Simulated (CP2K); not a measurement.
**MnPd in CP2K: convergence with k mesh**

Input of the first run (k mesh 3 × 3 × 2); the others differ in this setting and in those tied to it:

mnpd_converge.inp

```
&GLOBAL
  PROJECT mnpd_converge
  RUN_TYPE ENERGY_FORCE
  PRINT_LEVEL LOW
&END GLOBAL
&FORCE_EVAL
  METHOD QS
  STRESS_TENSOR ANALYTICAL
  &DFT
    BASIS_SET_FILE_NAME BASIS_MOLOPT
    POTENTIAL_FILE_NAME GTH_POTENTIALS
    UKS T
    MULTIPLICITY 6
    &MGRID
      CUTOFF 500
      REL_CUTOFF 60
      NGRIDS 4
    &END MGRID
    &QS
      METHOD GPW
      EPS_DEFAULT 1.0E-9
    &END QS
    &KPOINTS
      SCHEME MONKHORST-PACK 3 3 2
      GAMMA_CENTERED T
      SYMMETRY T
      SYMMETRY_BACKEND SPGLIB
    &END KPOINTS
    &SCF
      SCF_GUESS ATOMIC
      EPS_SCF 1.0E-6
      MAX_SCF 150
      ADDED_MOS 16 21
      CHOLESKY OFF
      EPS_EIGVAL 1.0E-7
      &DIAGONALIZATION ON
        ALGORITHM STANDARD
      &END DIAGONALIZATION
      &MIXING ON
        METHOD PULAY_MIXING
        ALPHA 0.4
        BETA 1.5
        NBUFFER 6
      &END MIXING
      &SMEAR ON
        METHOD FERMI_DIRAC
        ELECTRONIC_TEMPERATURE 580.23
      &END SMEAR
    &END SCF
    &XC
      &XC_FUNCTIONAL
        &LDA_X
        &END LDA_X
        &LDA_C_PW
        &END LDA_C_PW
      &END XC_FUNCTIONAL
    &END XC
    &PRINT
      &KPOINTS ON
      &END KPOINTS
      &MULLIKEN ON
      &END MULLIKEN
      &MO ON
        ENERGIES T
        OCCUPATION_NUMBERS T
        &EACH
          QS_SCF 0
        &END EACH
        ADD_LAST NUMERIC
      &END MO
    &END PRINT
  &END DFT
  &SUBSYS
    &CELL
      A 2.8770000000 0.0000000000 0.0000000000
      B 0.0000000000 2.8770000000 0.0000000000
      C 0.0000000000 0.0000000000 3.5850000000
      PERIODIC XYZ
    &END CELL
    &COORD
      Pd  1.4385000000 1.4385000000 1.7925000000
      Mn  0.0000000000 0.0000000000 0.0000000000
    &END COORD
    &KIND Pd
      BASIS_SET DZVP-MOLOPT-SR-GTH-q18
      POTENTIAL GTH-PADE-q18
    &END KIND
    &KIND Mn
      BASIS_SET DZVP-MOLOPT-SR-GTH-q15
      POTENTIAL GTH-PADE-q15
      MAGNETIZATION 4.0
    &END KIND
    &PRINT
      &ATOMIC_COORDINATES ON
      &END ATOMIC_COORDINATES
      &CELL ON
      &END CELL
    &END PRINT
  &END SUBSYS
  &PRINT
    &FORCES ON
    &END FORCES
    &STRESS_TENSOR ON
    &END STRESS_TENSOR
  &END PRINT
&END FORCE_EVAL
```

Potentials or basis: GTH_POTENTIALS Pd GTH-PADE-q18, Mn GTH-PADE-q15; DZVP-MOLOPT-SR-GTH basis.

Launch:

```sh
$ OMP_NUM_THREADS=1 cp2k.psmp -i mnpd_converge.inp -o mnpd_converge.out
```

Hardware: 1 thread of Arm Neoverse V2, with other jobs on the host.

```
     k mesh  energy less the tightest run, at zero smearing (meV/atom)  pressure (GPa)  absolute moment (μB)  SCF cycles  CPU time (s)  peak memory (GiB)
  3 × 3 × 2                                                      41.01          -13.16                  4.18          15            30               0.28
  4 × 4 × 3                                                     104.66          -11.74                  4.36          21            41               0.27
  4 × 4 × 4                                                      47.86          -11.84                  4.48          16            34               0.28
  5 × 5 × 4                                                     -19.76          -11.59                  4.55          15            34               0.28
  6 × 6 × 5                                                       9.09          -13.31                  4.36          16            40               0.28
  8 × 8 × 6                                                       0.38          -12.19                  4.43          16            52               0.29
  9 × 9 × 8                                                      -4.42          -11.80                  4.46          14            57               0.29
11 × 11 × 9                                                       0.00          -11.70                  4.46          16            84               0.31
```

Against the tightest run, the pressure stays within 0.1 GPa from 9 × 9 × 8 on; the absolute moment stays within 0.02 μB from 9 × 9 × 8 on. Not settled before the last step: the energy (to 1 meV/atom). Meshes of other sizes hit other points, so gaps and Fermi surfaces needn't settle smoothly. The tightest run that finished is the yardstick and may itself not be fully converged.

Caveat, for the tightest run too: the basis of atomic orbitals isn't converged, which shifts pressures, moduli and gaps.
